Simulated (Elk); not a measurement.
**LiHPd: Fourier components of the all-electron density**

```yaml
crystal:
  lattice:
    - [2.77947, 0.00000, 0.00000]
    - [0.00000, 2.77947, 0.00000]
    - [0.00000, 0.00000, 3.90432]
  atoms:
    - { symbol: Li, position: [0.50000, 0.50000, 0.50000] }
    - { symbol: H, position: [0.50000, 0.50000, 0.00000] }
    - { symbol: Pd, position: [0.00000, 0.00000, 0.00000] }
```

Atoms are numbered in the order listed.

The cell is the one relaxed in the Materials Project (mp-1018133), not relaxed further here; entries there can be hypothetical.

Spin polarisation is left out, and whether a magnetic state lies lower isn't shown here.

Method: DFT, PBE, all-electron APW+lo, Dirac cores, scalar-relativistic bands in Elk 11.2.3 with local patches.

The runs use a Γ-centred 10×10×7 k mesh, Fermi–Dirac smearing of 0.0272 eV, R·Kmax = 8 on the mean sphere radius, lmax = 10, no spin polarisation; no run of a second program bears this one out, and levels, gaps and moments can depend on Elk's basis and start.

|F| is in electrons for the cell listed above (3 atoms), for atoms at rest (no thermal factor, no anomalous dispersion); h k l refer to that cell's reciprocal vectors, one member of each set of equal d and |F|.

**Question.** List the first reflections with d and |F|.

**Answer.** 
| h k l | count | d (Å) | sin θ/λ (1/Å) | F modulus (e) |
| --- | --- | --- | --- | --- |
| 0 0 1 | 2 | 3.9043 | 0.128 | 39.99 |
| 1 0 0 | 4 | 2.7795 | 0.180 | 35.78 |
| 1 0 -1 | 8 | 2.2643 | 0.221 | 36.91 |
| 1 1 0 | 4 | 1.9654 | 0.254 | 35.82 |
| 0 0 2 | 2 | 1.9522 | 0.256 | 35.59 |
| 1 1 -1 | 8 | 1.7555 | 0.285 | 30.99 |
| 1 0 -2 | 8 | 1.5975 | 0.313 | 29.07 |
| 2 0 0 | 4 | 1.3897 | 0.360 | 30.25 |
| 1 -1 -2 | 8 | 1.3850 | 0.361 | 30.17 |
| 2 0 -1 | 8 | 1.3093 | 0.382 | 26.64 |
| 0 0 3 | 2 | 1.3014 | 0.384 | 26.49 |
| 2 -1 0 | 8 | 1.2430 | 0.402 | 25.62 |
| 2 -1 -1 | 16 | 1.1844 | 0.422 | 27.35 |
| 0 1 -3 | 8 | 1.1786 | 0.424 | 27.21 |
| 0 2 2 | 8 | 1.1322 | 0.442 | 26.82 |
| 1 -1 -3 | 8 | 1.0851 | 0.461 | 23.90 |
| 2 -1 2 | 16 | 1.0485 | 0.477 | 23.27 |
| 2 2 0 | 4 | 0.9827 | 0.509 | 24.54 |
| 0 0 4 | 2 | 0.9761 | 0.512 | 24.42 |
| 2 2 1 | 8 | 0.9530 | 0.525 | 22.14 |
| 2 0 3 | 8 | 0.9499 | 0.526 | 22.11 |
| 3 0 0 | 4 | 0.9265 | 0.540 | 21.62 |
| 0 1 -4 | 8 | 0.9209 | 0.543 | 21.57 |
| 0 3 -1 | 8 | 0.9015 | 0.555 | 23.10 |
| 1 -2 -3 | 16 | 0.8989 | 0.556 | 23.10 |
| 3 1 0 | 8 | 0.8789 | 0.569 | 22.83 |
| 2 -2 -2 | 8 | 0.8778 | 0.570 | 22.85 |
| 1 1 -4 | 8 | 0.8742 | 0.572 | 22.79 |
| 1 3 1 | 16 | 0.8575 | 0.583 | 20.78 |
| 0 3 -2 | 8 | 0.8370 | 0.597 | 20.42 |

**Question.** What is F(000)?

**Answer.** The number of electrons in the cell, 50.

Time and hardware: the Elk run behind this (3 atoms in its input) took 4.5 min of wall time on one thread (processor not recorded).
